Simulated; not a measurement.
Theory: DFT PBE, scalar-relativistic, plane waves, PAW. All cells share a 420 eV cutoff and Γ-centred k meshes spaced at most about 0.3 Å⁻¹ (about 0.25 or finer for metals, 2π included). Spin is collinear.

Each guess is relaxed in cell and atoms at zero pressure, on a coarse mesh first where it starts far from rest and then on a converged one. The steps can't lower the symmetry of the start, but it can rise. Energies are static (0 K, no zero-point motion).

Two unrelaxed guesses for TiTeSe:

A. (collinear spin from parallel moments)

```
CELL_PARAMETERS angstrom
4.90274 0.00000 0.00000
-2.45137 4.24590 0.00000
0.00000 0.00000 4.40422
ATOMIC_POSITIONS crystal
Ti 0.66667 0.33333 0.50000
Te 0.33333 0.66667 0.50000
Se 0.66667 0.33333 0.00000
```

B. (collinear spin from parallel moments)

```
CELL_PARAMETERS angstrom
4.39587 0.00000 0.00000
-2.19793 3.80693 0.00000
0.00000 0.00000 9.48305
ATOMIC_POSITIONS crystal
Ti 0.33333 0.66667 0.50000
Ti 0.66667 0.33333 0.50000
Te 0.00000 0.00000 0.26785
Te 0.00000 0.00000 0.73215
Se 0.00000 0.00000 0.10665
Se 0.00000 0.00000 0.89335
```

Task: Do they relax into the same structure? If not, which is lower?

Result: No. A ends lower, by 0.51 eV/atom. A: P-6m2 at 30.6 Å³/atom → P-6m2 at 31.4 Å³/atom; B: P6/mmm at 26.4 Å³/atom → P6/mmm at 35.2 Å³/atom. Counting Se or Te atoms around Ti (for each partner element, those within 1.25 times its shortest distance or 1.15 times the sum of covalent radii, where it is the nearest in units of that sum or under 1.3), the end of A has Ti 5 and the end of B has Ti 6. The end of B holds Se–Se pairs (shortest 2.20 Å); in the end of A the shortest Se–Se distance is 4.73 Å. End of A. Conventional cell: a = 4.726 Å, c = 4.865 Å. Ti has 2 Se at 2.43 Å and 3 Te at 2.73 Å; Te is surrounded by 3 Ti at 2.73 Å; Se is surrounded by 2 Ti at 2.43 Å. End of B. Conventional cell: a = 4.270 Å, c = 13.364 Å. Ti is surrounded by 3 Ti at 2.47 Å and 6 Te at 3.02 Å; around Te lie 6 Ti at 3.02 Å; Se is surrounded by 1 Se at 2.20 Å.

Ends held by symmetry can be saddle points. Neither end is the lowest form computed: that has Te and Se ordered on cadmium iodide sites, space group P3m1 (No. 156), is reached from a Materials Project cell and lies 0.45 eV/atom below the better end. Weakly bound directions are ill-defined at this level, which has no dispersion term (P6/mmm), and this can change margins and order among such cells. Spin–orbit coupling, which can matter for Te, is left out. Another magnetic order may lie lower. Some structure types and database cells were kept out of the candidates from the start, so a known form may be missing.
